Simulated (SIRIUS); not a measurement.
The system is YN.

```
CELL_PARAMETERS angstrom
0.00000 2.43850 2.43850
2.43850 0.00000 2.43850
2.43850 2.43850 0.00000
ATOMIC_POSITIONS crystal
Y 0.00000 0.00000 0.00000
N 0.50000 0.50000 0.50000
```

- Program: SIRIUS 7.10.0
- Task: single point
- Functional: PBEsol
- Potentials or basis: PseudoDojo 0.4.1 PBEsol standard (scalar relativistic)
- Cutoff: 1152 eV
- Density cutoff: 4606 eV
- k mesh: 9 × 9 × 9
- Occupations: fermi-dirac, width 0.05 eV
- Spin: no spin polarisation

On this cell: pressure -2.1 GPa; largest force zero by symmetry; band gap on the k mesh 0.16 eV.

The same run follows on a disturbed copy (atoms moved at random, drawn with an rms of 0.05 Å):

```
CELL_PARAMETERS angstrom
0.00000 2.43850 2.43850
2.43850 0.00000 2.43850
2.43850 2.43850 0.00000
ATOMIC_POSITIONS crystal
Y 0.01193 0.98222 0.01773
N 0.49027 0.50510 0.50827
```

Task: What changes?

Result: The energy moves by +2.4 meV/atom; pressure -1.9 GPa; largest force 0.149 eV/Å; band gap on the k mesh 0.26 eV.

Forces in eV/Å, atoms in the order of the input:
```
Y    0.047 -0.141  0.004
N   -0.047  0.141 -0.004
```

Stress tensor (GPa, compression positive):
```
-2.15  0.07  0.00
 0.07 -1.13  0.01
 0.00  0.01 -2.39
```

Caveats: an odd mesh through Γ misses points on the zone boundary, where band edges often lie.

Timing: of two timed runs behind this (PBEsol single point; inputs of 2 atoms), the shorter needed 43 s of wall time and the longer 6.3 min, on one thread of Arm Neoverse V1. The hosts were shared, so the times are rough.
